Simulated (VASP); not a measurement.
The system is NbB2.

```
CELL_PARAMETERS angstrom
3.08600 0.00000 0.00000
-1.54300 2.67255 0.00000
0.00000 0.00000 3.30600
ATOMIC_POSITIONS crystal
Nb 0.00000 0.00000 0.00000
B 0.66667 0.33333 0.50000
B 0.33333 0.66667 0.50000
```

- Program: VASP 6.6.1
- Task: single point
- Functional: PBEsol
- Potentials or basis: VASP PAW PBE potentials, release 64 (Nb_sv, B)
- Cutoff: 900 eV
- k mesh: 15 × 15 × 12
- Occupations: fermi-dirac, width 0.1 eV
- Spin: no spin polarisation

On this cell: pressure 0.5 GPa; largest force under 0.003 eV/Å; band gap on the k mesh none (metal or under the smearing width).

The same run follows on a disturbed copy (grid = ENCUT=900 k=15x15x12 ISMEAR=-1 SIGMA=0.1 PREC=Accurate EDIFF=1e-08 LREAL=False ADDGRID=False LASPH=True; atoms moved at random, drawn with an rms of 0.1 Å):

```
CELL_PARAMETERS angstrom
3.08600 0.00000 0.00000
-1.54300 2.67255 0.00000
0.00000 0.00000 3.30600
ATOMIC_POSITIONS crystal
Nb 0.02082 0.01206 0.03592
B 0.66573 0.33448 0.51088
B 0.34250 0.70330 0.50042
```

What does the disturbed cell give?

The energy (extrapolated to zero smearing) moves by +58.7 meV/atom; pressure 3.4 GPa; largest force 1.968 eV/Å; band gap on the k mesh none (metal or under the smearing width).

Forces in eV/Å, atoms in the order of the input:
```
Nb  -0.811  0.229 -1.548
B    0.151  1.342  0.563
B    0.660 -1.571  0.984
```

Stress tensor (GPa, compression positive):
```
 4.57 -0.54  2.05
-0.54  4.87 -0.67
 2.05 -0.67  0.89
```

Caveats: the PAW data sets were made with another functional, which shifts forces and pressure a little.

Cost: of two timed runs behind this (PBEsol single point; inputs of 3 atoms), the shorter took 3.3 min of wall time and the longer 23 min, on one MPI rank of Intel Xeon Platinum 8259CL (Skylake/Cascade Lake). Launch command: `mpirun -np 1 vasp_std > vasp.out`. The hosts were shared with other jobs, which can slow a run.
